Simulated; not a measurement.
Runs of the program on LaP. It takes space group Fm-3m (No. 225, cubic). Conventional cell: a = 6.025 Å, b = 6.025 Å, c = 6.025 Å, α = 90.00°, β = 90.00°, γ = 90.00°. La (site symmetry m-3m) has 6 P at 3.01 Å as nearest neighbours. P (site symmetry m-3m) is surrounded by 6 La at 3.01 Å.

```csv
task,level,spin,cell,k mesh,points for each segment of the path,gap on the mesh (eV),pressure (GPa),relaxed volume (Å³/atom)
band structure,LDA,"SOC, no magnetisation",as given,6 × 6 × 6,14,none,-3.2,-
relaxation of cell and atoms,LDA,off,relaxed,8 × 8 × 8,-,-,0.0,(a)
band structure,PBEsol,off,as given,8 × 8 × 8,14,none,-1.7,-
relaxation of cell and atoms,PBE,off,relaxed,8 × 8 × 8,-,-,0.0,27.74
band structure,PBE,off,as given,8 × 8 × 8,14,none,(b),-
```

Alike in all rows: potentials or basis built-in PAW; cutoff (eV) 420; smearing fermi-dirac 0.05 eV.

Q: Fill in the values left out.

A: (a) 26.17; (b) 1.0.

Caveats: the PAW data sets come from PBE, with cores solved anew for the run's functional, which leaves a small shift of forces and pressure (some runs); the plane-wave basis is chosen anew once the cell has moved, so the energies of steps on either side of that aren't comparable (some runs); spin-orbit coupling is left out, which moves the levels of the heavy elements (some runs).

A k mesh can miss the band edges, and rows without SOC leave out spin-orbit coupling on La.

A gap of «none» marks a metal or a gap under the smearing width.

Wall-clock times with 2 atoms in the input: PBE band structure, 0.63 s; PBEsol band structure, 0.76 s; PBE cell relaxation, 1.1 s; LDA cell relaxation, 1.2 s; LDA band structure with spin-orbit coupling, 3.9 s. They ran on 2 threads of AMD EPYC 9R45 (Zen 5). This isn't a like-for-like benchmark. The hosts were shared, so the times are rough. The program was a development build.
